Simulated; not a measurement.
## Defect calculation, host ZnO

Method: DFT PBE, scalar-relativistic, plane waves, PAW. (420 eV cutoff, 2×2×2 k-mesh, Gaussian smearing of 0.01 eV, collinear spin)

Host crystal, relaxed:

```cif
data_structure
_symmetry_space_group_name_H-M 'P 1'
_symmetry_Int_Tables_number 1
_cell_length_a 5.6085
_cell_length_b 5.6085
_cell_length_c 3.2791
_cell_angle_alpha 90.000
_cell_angle_beta 90.000
_cell_angle_gamma 90.000
_cell_volume 103.14
loop_
_atom_site_label
_atom_site_type_symbol
_atom_site_fract_x
_atom_site_fract_y
_atom_site_fract_z
_atom_site_occupancy
Zn1 Zn 0.18168 0.18168 0.50000 1
Zn2 Zn 0.81832 0.81832 0.50000 1
Zn3 Zn 0.68168 0.31832 0.00000 1
Zn4 Zn 0.31832 0.68168 0.00000 1
O1 O 0.81843 0.18157 0.50000 1
O2 O 0.18157 0.81843 0.50000 1
O3 O 0.68157 0.68157 0.00000 1
O4 O 0.31843 0.31843 0.00000 1
```

Supercell of 32 atoms, rows in host cell vectors: -1 -1 0; -1 1 0; 1 0 -2. Atoms relax at the host's cell, keeping the symmetry that the supercell leaves at the site. The cell is small, so energies carry finite-size errors of tenths of an eV. The host's Kohn–Sham gap is 0.76 eV. Atoms are taken from and returned to the elements' standard states. Charged cells are corrected for image charges with the computed static dielectric tensor (mean 10.2) and aligned with the host's potential at far atoms (alignment terms reach 0.46 eV; the program doubts the alignment in some charges, where it is up to 0.46 eV). No band-filling term is added, and the Fermi level counts from the host's valence band top.

Starting moments were lost in some runs.

The defect is an interstitial at (0.000, 0.500, 0.250) of the host cell.

| charge | E_f at the valence band top (eV) | over the neutral state (eV) | moment (μB) | largest move (Å) | atoms near the site |
| --- | --- | --- | --- | --- | --- |
| +1 | 1.07 | -1.85 | 0.25 | 0.32 | 4 O at 2.14 Å, 4 Zn at 2.50 Å |
| 0 | 2.92 | 0.00 | 0.25 | 0.25 | 4 O at 2.20 Å, 4 Zn at 2.45 Å |

Among the charges computed the stable one is +1 at the valence band top and stays so across the gap. In charge 0 the extra carrier would gain by moving to a band edge of the host, so it isn't bound in the gap. In charge +1, 0 the cell has partly filled bands: a level of the defect may be part filled, the carrier may sit in the host's bands, or levels may cross between the k points, so transitions that involve it are doubtful. Other sites of the defect weren't tried. Fractional moments come from partly filled bands of the small cell.

Q: Which element is it? Judge by the nearest distance in charge 0 and covalent radii.
A. Cu
B. B
C. As
D. N
E. P

A: A. The nearest neighbour is O at 2.20 Å, and the summed covalent radii with O are 1.85 Å for As, 1.50 Å for B, 1.98 Å for Cu, 1.37 Å for N, 1.73 Å for P, so Cu fits best. Bonds can miss such sums by a tenth of an ångström or more.

This form isn't the usual stable structure of the compound.

Cost: 6 of the runs behind this took 5.4 to 58 s of wall time each (median 25 s), on 1 to 4 threads of Intel Xeon 6975P-C (Granite Rapids) or Intel Xeon Platinum 8259CL (Skylake/Cascade Lake), where recorded. Of these: PBE single point (32 atoms), 5.8 s on 4 threads; PBE relaxation (2 runs, 33 atoms), 55 to 58 s each on 4 threads. Launch command of the longest: `dft run input.yaml --threads 4 --pin off --max-ram 10240MiB --backend cpu --events-out ev --progress --plain --runs-dir out`. Each time covers all that its run computed. Some machines were shared with other jobs. The program was a development build.
